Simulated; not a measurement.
## WS2 with Ta replacing W: gradients before and after relaxing the atoms

Start: a supercell of WS2 (space group P6_3/mmc) built from a COD entry (the entry's cell lengths or inner coordinates differ somewhat from later room-temperature determinations), with all atoms left at the host's positions.

Space group P-6m2 (No. 187); a = 9.5400, c = 12.5000 Å, γ = 120.00°.

| site | Wyckoff | site symmetry | x | y | z |
| --- | --- | --- | --- | --- | --- |
| Ta | 1a | -6m2 | 0.0000 | 0.0000 | 0.0000 |
| W2 | 6l | m.. | 0.0000 | 0.3333 | 0.0000 |
| W6 | 1c | -6m2 | 0.3333 | 0.6667 | 0.0000 |
| W8 | 1e | -6m2 | 0.6667 | 0.3333 | 0.0000 |
| W10 | 3k | mm2 | 0.1111 | 0.8889 | 0.5000 |
| W12 | 3k | mm2 | 0.1111 | 0.5556 | 0.5000 |
| W14 | 3k | mm2 | 0.4444 | 0.2222 | 0.5000 |
| S19 | 2g | 3m. | 0.0000 | 0.0000 | 0.3750 |
| S20 | 12o | 1 | 0.0000 | 0.3333 | 0.3750 |
| S24 | 2h | 3m. | 0.3333 | 0.6667 | 0.3750 |
| S26 | 2i | 3m. | 0.6667 | 0.3333 | 0.3750 |
| S28 | 6n | .m. | 0.1111 | 0.8889 | 0.8750 |
| S30 | 6n | .m. | 0.1111 | 0.5556 | 0.8750 |
| S32 | 6n | .m. | 0.4444 | 0.2222 | 0.8750 |

One atom of each set is listed.

All values are calculated (DFT, PBE, plane waves and PAW, scalar-relativistic, 420 eV cutoff, Γ-centred 3×3×2 k-points, Fermi–Dirac smearing 0.01 eV, cell charge +1), not measured.

The largest force at the start is 0.56 eV/Å. Relaxing the ions at fixed cell moves them by 0.035 Å at most (atom 29, S) and 0.013 Å rms.

| site | moved (Å) | first shell before | first shell after | V_zz before (10²¹ V/m²) | η before |
| --- | --- | --- | --- | --- | --- |
| Ta | 0.000 | 6 S at 2.41 Å | 6 S at 2.44 Å | -18.13 | 0.00 |
| W2 | 0.011 | 6 S at 2.41 Å | 6 S at 2.41 Å | -15.26 | 0.35 |
| W6 | 0.000 | 6 S at 2.41 Å | 6 S at 2.41 Å | -16.07 | 0.00 |
| W8 | 0.000 | 6 S at 2.41 Å | 6 S at 2.41 Å | -16.21 | 0.00 |
| W10 | 0.000 | 6 S at 2.41 Å | 6 S at 2.41 Å | -17.04 | 0.00 |
| W12 | 0.000 | 6 S at 2.41 Å | 6 S at 2.41 Å | -16.90 | 0.00 |
| W14 | 0.000 | 6 S at 2.41 Å | 6 S at 2.41 Å | -16.86 | 0.00 |
| S28 | 0.035 | 2 W at 2.41 Å, 1 Ta at 2.41 Å | 2 W at 2.41 Å, 1 Ta at 2.44 Å | -5.10 | 0.62 |
| S30 | 0.005 | 3 W at 2.41 Å | 3 W at 2.41 Å | -4.25 | 0.05 |
| S32 | 0.003 | 3 W at 2.41 Å | 3 W at 2.41 Å | -4.21 | 0.06 |

**Question.** What are V_zz and η after the relaxation?

**Answer.** 

| site | V_zz after | η after | change of V_zz |
| --- | --- | --- | --- |
| Ta | -15.14 | 0.00 | +2.99 |
| W2 | -15.50 | 0.36 | -0.24 |
| W6 | -15.54 | 0.00 | +0.53 |
| W8 | -16.36 | 0.00 | -0.15 |
| W10 | -16.86 | 0.00 | +0.18 |
| W12 | -16.68 | 0.00 | +0.22 |
| W14 | -16.63 | 0.00 | +0.23 |
| S28 | -4.62 | 0.66 | +0.48 |
| S30 | -4.13 | 0.07 | +0.12 |
| S32 | -4.28 | 0.01 | -0.07 |

The largest change of V_zz is on Ta, from -18.13 to -15.14. In per cent, |V_zz| changes by -17 on Ta, -3 to +2 on W, -9 to +2 on S (all sites that start above 2). The table leaves out 4 of the 14 sites, with |V_zz| up to 4.46; their tensors move by 0.10 at most along any direction. The statements above cover all sites.

The run isn't spin-polarised, and a state with spin may lie lower. The defect repeats with the cell of 54 atoms, so it feels its images: sites between two images don't show the values beside a lone defect, and zeros or small values of η there can come from the images' arrangement. S and W carry a gradient in the pure host already, so the values there aren't the defect's effect alone. A uniform background compensates the cell's charge. The defect cell has no gap above 0.1 eV on its mesh, so the values can hang on the smearing and the k-mesh. Without spin–orbit coupling the gradients at and beside Ta and W can be off by some per cent, at some sites by far more.
Before: The neighbours have not yet relaxed around the defect (largest force 0.56 eV/Å), and relaxing can change the values around it severalfold.
After: The relaxation keeps the site symmetry -6m2 of the start, so the impurity can't leave its site; a distortion that would localise the partly filled state isn't explored. With these PAW files V_zz is typically within 2 to 3 % of all-electron values, but misses above 10 % occur on Ta.

Timing: of two timed runs behind this (inputs of 54 atoms), the shorter needed 82 s of wall time and the longer 3.5 min, on 4 threads of Arm Neoverse V2. Launch command: `dft run input.yaml --threads 4 --pin off --max-ram 8192MiB --backend cpu --events-out ev --progress --plain --runs-dir out`. The machines were shared, and the program was a development build.
